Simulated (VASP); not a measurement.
# MoSe2 (P6_3/mmc) in VASP: settings compared, part 2 of 2

VASP 6.6.1. The steps go on from the part before.

## (4) Relaxation of cell and atoms, PBEsol+D4

INCAR

```
ALGO = Fast
EDIFF = 1E-7
EDIFFG = -0.01
ENCUT = 600
GGA = PS
IBRION = 2
ISIF = 3
ISMEAR = -1
IVDW = 13
LASPH = T
LCHARG = F
LREAL = F
LWAVE = F
NELM = 100
NSW = 40
PREC = Accurate
SIGMA = 0.05
```

KPOINTS

```
k-points
0
Gamma
  9 9 2
```

POSCAR

```
MoSe2
1.0
    3.2880000000      0.0000000000      0.0000000000
   -1.6440000000      2.8474915276      0.0000000000
    0.0000000000      0.0000000000     12.9000000000
Mo Se
2 4
Direct
    0.6666666667      0.3333333333      0.7500000000
    0.3333333333      0.6666666667      0.2500000000
    0.6666666667      0.3333333333      0.3750000000
    0.3333333333      0.6666666667      0.8750000000
    0.6666666667      0.3333333333      0.1250000000
    0.3333333333      0.6666666667      0.6250000000
```

Potentials or basis: VASP PAW PBE potentials, release 64 (Mo_sv, Se).

The run is started by

```sh
cat potpaw_PBE.64/Mo_sv/POTCAR potpaw_PBE.64/Se/POTCAR > POTCAR
mpirun -np 1 vasp_std > vasp.out
```

OUTCAR:

```text
EDIFF = 1E-7
   EDIFFG = -0.01
   ENCUT = 600
   GGA = PS
   IBRION = 2
   ISIF = 3
   ISMEAR = -1
   IVDW = 13
   LASPH = T
   LREAL = F
   NELM = 100
   NSW = 40
   PREC = Accurate

 ion  position               nearest neighbor table
   1  0.667  0.333  0.750-   4 2.49   6 2.49   4 2.49   6 2.49   4 2.49   6 2.49
   2  0.333  0.667  0.250-   3 2.49   5 2.49   3 2.49   5 2.49   3 2.49   5 2.49
   3  0.667  0.333  0.375-   2 2.49   2 2.49   2 2.49
   4  0.333  0.667  0.875-   1 2.49   1 2.49   1 2.49
   5  0.667  0.333  0.125-   2 2.49   2 2.49   2 2.49
   6  0.333  0.667  0.625-   1 2.49   1 2.49   1 2.49

  LATTYP: Found a hexagonal cell.
 ALAT       =     3.2880000000
 C/A-ratio  =     3.9233576642

  Lattice vectors:

 A1 = (   3.2880000000,   0.0000000000,   0.0000000000)
 A2 = (  -1.6440000000,   2.8474915276,   0.0000000000)
[... 316 lines left out ...]
  energy  without entropy=      -44.8625531579  energy(sigma->0) =      -44.86255484

[... ionic steps 4 to 25 ...]

--------------------------------------- Ionic step       26  -------------------------------------------

 number of electron      51.9999999 magnetization

------------------------ aborting loop because EDIFF is reached ----------------------------------------
[... 83 lines left out ...]
--------------------------------------- Ionic step       28  -------------------------------------------

 number of electron      51.9999999 magnetization

 Free energy of the ion-electron system (eV)
  ---------------------------------------------------
  ext. energy  EPLUGINS =         0.00000000
  ---------------------------------------------------
  free energy    TOTEN  =       -43.22136161 eV

  energy without entropy =      -43.22134124  energy(sigma->0) =      -43.22135143

 E-fermi :   7.3158     XC(G=0): -11.1540

 val. band max:        6.9965266453   @ k =   0.0000   0.0000   0.0000
 cond. band min:       7.7667833353   @ k =   0.2222   0.1111   0.0000
 fundamental gap:      0.7702566900
 Fermi energy:         7.3158073014

 k-point     1 :       0.0000    0.0000    0.0000
  band No.  band energies     occupation
      1     -54.1154      2.00000
      2     -54.1154      2.00000
      3     -28.3439      2.00000
      4     -28.3438      2.00000
      5     -28.1070      2.00000
      6     -28.1070      2.00000
[... 842 lines left out ...]
  FREE ENERGIE OF THE ION-ELECTRON SYSTEM (eV)
  ---------------------------------------------------
  free  energy   TOTEN  =       -44.9265837132 eV

  energy  without entropy=      -44.9265633440  energy(sigma->0) =      -44.92657353

 reached required accuracy - stopping structural energy minimisation
```

OSZICAR:

```text
N       E                     dE             d eps       ncg     rms          rms(c)
DAV:   1     0.480093668964E+03    0.48009E+03   -0.31245E+04  1680   0.176E+03
DAV:   2    -0.161786080281E+02   -0.49627E+03   -0.48565E+03  1813   0.403E+02
DAV:   3    -0.445723609609E+02   -0.28394E+02   -0.28160E+02  1897   0.805E+01
[... 314 lines left out ...]
RMM:   2    -0.432213705536E+02    0.38128E-04   -0.17651E-04  1537   0.661E-02    0.238E-02
RMM:   3    -0.432213627954E+02    0.77582E-05   -0.30685E-05  1500   0.331E-02    0.856E-03
RMM:   4    -0.432213618557E+02    0.93973E-06   -0.11274E-05  1583   0.160E-02    0.525E-03
RMM:   5    -0.432213616810E+02    0.17464E-06   -0.19063E-06  1521   0.694E-03    0.163E-03
RMM:   6    -0.432213616120E+02    0.69063E-07   -0.64244E-07  1136   0.374E-03
  28 F= -.44926584E+02 E0= -.44926574E+02  d E =-.259447E-04
```

CONTCAR:

```text
MoSe2
   1.00000000000000
     3.2468163255899438   -0.0000000000000000    0.0000000000000000
    -1.6234081627949719    2.8118254193413543    0.0000000000000000
    -0.0000000000000000    0.0000000000000000   12.5806615745438908
  Mo              Se
     2     4
Direct
     0.6666666667000030    0.3333333332999970    0.7500000000000000
     0.3333333332999970    0.6666666667000030    0.2500000000000000
     0.6666666667000030    0.3333333332999970    0.3827539876688289
     0.3333333332999970    0.6666666667000030    0.8827539876688288
     0.6666666667000030    0.3333333332999970    0.1172460123311711
     0.3333333332999970    0.6666666667000030    0.6172460123311712

  0.00000000E+00  0.00000000E+00  0.00000000E+00
  0.00000000E+00  0.00000000E+00  0.00000000E+00
  0.00000000E+00  0.00000000E+00  0.00000000E+00
  0.00000000E+00  0.00000000E+00  0.00000000E+00
  0.00000000E+00  0.00000000E+00  0.00000000E+00
  0.00000000E+00  0.00000000E+00  0.00000000E+00
```

Wall time 23 min (1 thread of AMD EPYC 9R45 (Zen 5), shared host); peak memory 0.32 GiB.

Results:

```yaml
Free_energy: -44.9266 eV
Relaxed_volume: 19.14 Å³/atom
Relaxed_cell: a = 3.247 Å, b = 3.247 Å, c = 12.581 Å, α = 90.00°, β = 90.00°, γ = 120.00°
Space_group_after_relaxing_to_0.05_Å: P6_3/mmc (No. 194)
Energy_gained_by_relaxing: 21.2 meV/atom
Ionic_steps: 28
Pressure_after_relaxing: 0.0 GPa
Largest_force_after_relaxing: 0.006 eV/Å
Band_gap_on_the_k_mesh: 0.77 eV, indirect (least direct gap 1.52 eV)
Dispersion_energy_per_atom: -0.284 eV
```

Forces in eV/Å, atoms in the order of the input:
```
Mo   0.000  0.000  0.000
Mo   0.000  0.000  0.000
Se   0.000  0.000  0.006
Se   0.000  0.000  0.006
Se   0.000  0.000 -0.006
Se   0.000  0.000 -0.006
```

Step by step:
```
step  energy change (eV)  largest force (eV/Å)  pressure (GPa)  volume (Å³)
   1              0.0000                0.8586            1.49       120.78
   2              0.0182                0.6760           -5.81       124.02
   3             -0.0629                0.0940           -2.16       122.28
   4             -0.0893                0.1135            0.18       118.81
   5             -0.0901                0.1096           -0.19       119.32
   6             -0.0965                0.1600            0.11       118.72
   7             -0.1056                0.2657            0.79       117.43
   8             -0.1021                0.4795            2.34       114.86
   9             -0.1075                0.3590            1.41       116.38
  10             -0.1091                0.3453            1.33       116.33
  11             -0.1135                0.3041            1.08       116.17
  12             -0.1199                0.2219            0.59       115.87
  13             -0.1227                0.0581           -0.30       115.25
  14             -0.1232                0.1080           -0.04       115.44
  15             -0.1242                0.0871           -0.09       115.44
  16             -0.1261                0.0246           -0.25       115.44
  17             -0.1245                0.0983           -0.54       115.42
  18             -0.1264                0.0091           -0.33       115.43
  19             -0.1266                0.0096           -0.12       115.26
  20             -0.1267                0.0175           -0.03       115.18
  21             -0.1267                0.0194           -0.01       115.17
  22             -0.1267                0.0172           -0.01       115.15
  23             -0.1268                0.0102           -0.02       115.10
  24             -0.1268                0.0040           -0.04       115.01
  25             -0.1269                0.0008           -0.01       114.97
  26             -0.1269                0.0084            0.06       114.87
  27             -0.1269                0.0101            0.07       114.85
  28             -0.1269                0.0065            0.05       114.85
```

Final structure:
```
CELL_PARAMETERS angstrom
3.24682 0.00000 0.00000
-1.62341 2.81183 0.00000
0.00000 0.00000 12.58066
ATOMIC_POSITIONS crystal
Mo 0.66667 0.33333 0.75000
Mo 0.33333 0.66667 0.25000
Se 0.66667 0.33333 0.38275
Se 0.33333 0.66667 0.88275
Se 0.66667 0.33333 0.11725
Se 0.33333 0.66667 0.61725
```

Levels at points of the mesh, in eV from the valence-band top:
```tsv
k point	band 23	band 24	band 25	band 26	band 27	band 28	band 29	band 30
(0.00, 0.00, 0.00)	-1.50	-1.34	-0.64	0.00	2.52	2.52	2.62	2.62
(0.00, 0.00, 0.50)	-1.54	-1.54	-0.16	-0.16	2.53	2.53	2.53	2.53
```

Caveat: the PAW data sets were made with another functional, which shifts forces and pressure a little; an odd mesh through Γ misses points on the zone boundary, where band edges often lie.

## (5) The runs side by side

```tsv
task	level	potentials or basis	cell	cutoff (eV)	smearing	gap on the mesh (eV)	pressure (GPa)	relaxed volume (Å³/atom)	largest force (eV/Å)
relaxation of cell and atoms	PBE	VASP PAW PBE potentials, release 54 (Mo, Se)	relaxed	580	fermi-dirac 0.05 eV	1.42	0.0	23.61	-
single point	PBE	VASP PAW PBE potentials, release 64 (Mo_sv, Se)	as given	520	gaussian 0.014 eV	0.88	8.3	-	1.14
relaxation of cell and atoms	PBEsol+D4	VASP PAW PBE potentials, release 64 (Mo_sv, Se)	relaxed	600	fermi-dirac 0.05 eV	0.77	0.0	19.14	0.01
```

Alike in all rows: no spin polarisation; k mesh 9 × 9 × 2.

Caveats: an odd mesh through Γ misses points on the zone boundary, where band edges often lie; the volume moved by over 15 % at a fixed basis, so the end points are rough (some runs); this functional lacks dispersion, which binds the layers, so the pressure and a relaxed spacing across them are unreliable, and here the layers came unbound (some runs); the volume moved by +17 % from the deposited cell, more than functionals usually miss (some runs); the cell's inner coordinates are idealised or old, which leaves forces on the atoms (some runs); this functional lacks dispersion, which binds the layers, so the pressure and a relaxed spacing across them are unreliable (some runs); the PAW data sets were made with another functional, which shifts forces and pressure a little (some runs).

Total energies depend on the potentials used, so only differences within one code and one set of settings carry meaning.
